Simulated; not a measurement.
Space group P-3m1 (No. 164). a = 4.260 Å, b = 4.260 Å, c = 6.737 Å, α = 90.00°, β = 90.00°, γ = 120.00°
| atom | site | symmetry | x | y | z |
| --- | --- | --- | --- | --- | --- |
| Mg | 1a | -3m. | 0.0000 | 0.0000 | 0.0000 |
| Mg | 2d | 3m. | 0.3333 | 0.6667 | 0.6420 |
| As | 2d | 3m. | 0.3333 | 0.6667 | 0.2331 |

Equation of state of this Mg3As2 structure (not necessarily the ground state), with shape and atoms relaxed at each volume where symmetry leaves them free. Method: DFT r2SCAN, scalar-relativistic, plane waves, PAW.

Plane waves to 500 eV, a k mesh through Γ of 9×9×4 on the computed 5-atom cell and Gaussian smearing (0.02 eV); no spin polarisation.

```
V (Å³/atom) E − E(largest V) (meV/atom) P (GPa) gap on mesh (eV)
     19.909                         2.71     4.07              1.35
     20.544                        -8.97     1.88              1.39
     21.179                       -12.58    -0.01              1.42
     21.815                        -9.26    -1.63              1.45
     22.450                         0.00    -3.01              1.42
```

Question: Fit a third-order Birch–Murnaghan equation to E(V).

Answer: V0 = 21.18 Å³/atom, B0 = 58 GPa, B0' = 4.1.

Cost: 5 runs of about 4.5 core-minutes in all, on Intel Xeon Platinum 8488C (Sapphire Rapids) (shared hosts).